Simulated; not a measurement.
All cells below were computed with PBE (plane-wave PAW, no spin polarisation, atoms fixed as given).

**Question.** Rank them by the largest positive Bader charge, smallest first.
A.
GePt (420 eV, 6×6×9 mesh on the cell that ran, as a rule the primitive one, fermi-dirac 0.1 eV)
Space group Pnma (No. 62). a = 5.787 Å, b = 3.736 Å, c = 6.146 Å, α = 90.00°, β = 90.00°, γ = 90.00°
```tsv
atom	site	symmetry	x	y	z
Pt	4c	.m.	0.9900	0.7500	0.1950
Ge	4c	.m.	0.8050	0.7500	0.5900
```
B.
BaF2 (420 eV, 7×7×7 mesh on the cell that ran, as a rule the primitive one, fermi-dirac 0.1 eV)
```cif
data_structure
_symmetry_space_group_name_H-M 'Fm-3m'
_symmetry_Int_Tables_number 225
_cell_length_a 6.2609
_cell_length_b 6.2609
_cell_length_c 6.2609
_cell_angle_alpha 90.000
_cell_angle_beta 90.000
_cell_angle_gamma 90.000
_cell_volume 245.43
loop_
_atom_site_label
_atom_site_type_symbol
_atom_site_symmetry_multiplicity
_atom_site_Wyckoff_symbol
_atom_site_fract_x
_atom_site_fract_y
_atom_site_fract_z
_atom_site_occupancy
Ba1 Ba 4 a 0.00000 0.00000 0.00000 1
F1 F 8 c 0.25000 0.75000 0.75000 1
```
C.
CuAu3 (420 eV, 8×8×8 mesh on the cell that ran, as a rule the primitive one, fermi-dirac 0.1 eV)
```cif
data_structure
_symmetry_space_group_name_H-M 'Pm-3m'
_symmetry_Int_Tables_number 221
_cell_length_a 4.0026
_cell_length_b 4.0026
_cell_length_c 4.0026
_cell_angle_alpha 90.000
_cell_angle_beta 90.000
_cell_angle_gamma 90.000
_cell_volume 64.12
loop_
_atom_site_label
_atom_site_type_symbol
_atom_site_symmetry_multiplicity
_atom_site_Wyckoff_symbol
_atom_site_fract_x
_atom_site_fract_y
_atom_site_fract_z
_atom_site_occupancy
Au1 Au 3 c 0.00000 0.50000 0.50000 1
Cu1 Cu 1 a 0.00000 0.00000 0.00000 1
```

**Answer.** C (+0.39 e), A (+0.61 e), B (+1.69 e).

Origins: BaF2, a database entry at a rescaled volume; CuAu3, a database entry at a rescaled volume; GePt, a database entry at a rescaled volume.

Run times: 3 timed runs behind this (inputs of 3 to 8 atoms) took 13 s to 1.9 min of wall time each, on one thread (processor not recorded). The program was a development build.
